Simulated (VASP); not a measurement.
Input of a VASP 6.6.1 run:

Contents of INCAR:

```
SYSTEM = CuCl2
ALGO = Normal
EDIFF = 1E-6
ENCUT = 500
ISIF = 2
ISMEAR = 0
LASPH = .TRUE.
LCHARG = .FALSE.
LREAL = .FALSE.
LWAVE = .FALSE.
NELM = 80
PREC = Accurate
SIGMA = 0.1
```

KPOINTS

```
k-points
0
G
  8 8 8
  0 0 0
```

File POSCAR:

```
CuCl2
1.0
   -2.2548590000      2.2548590000      6.8599030000
    2.2548590000     -2.2548590000      6.8599030000
    2.2548590000      2.2548590000     -6.8599030000
Cu Cl
1 2
Direct
    0.0000000000      0.0000000000      0.0000000000
    0.0000000000      0.5000000000      0.5000000000
    0.5000000000      0.0000000000      0.5000000000
```

Potentials or basis: VASP PAW LDA potentials, release 64 (Cu, Cl).

Command:

```bash
$ cat potpaw_LDA.64/Cu/POTCAR potpaw_LDA.64/Cl/POTCAR > POTCAR
$ mpirun -np 1 vasp_std > vasp.out
```

Question: What does it give for the pressure?

Answer: -1.9 GPa.

Question: What does it give for the band gap on the k mesh?

Answer: None (metal or under the smearing width).

Stress tensor (GPa, compression positive):
```
-2.80  0.00  0.00
 0.00 -2.80  0.00
 0.00  0.00 -0.06
```

Caveat: an odd number of electrons without spin polarisation forces a metal; a magnetic or distorted state may lie lower; the run has no spin polarisation; semilocal functionals often make such compounds metallic where correlation or magnetic order opens a gap, which also shifts bond lengths. With open d or f shells a metallic result of LDA can be an artefact of self-interaction; +U or a hybrid may open a gap.

The LDA single point behind this (3 atoms in its input) took 4.2 min (wall time) on one MPI rank of Intel Xeon Platinum 8259CL (Skylake/Cascade Lake). The host was shared with other jobs.
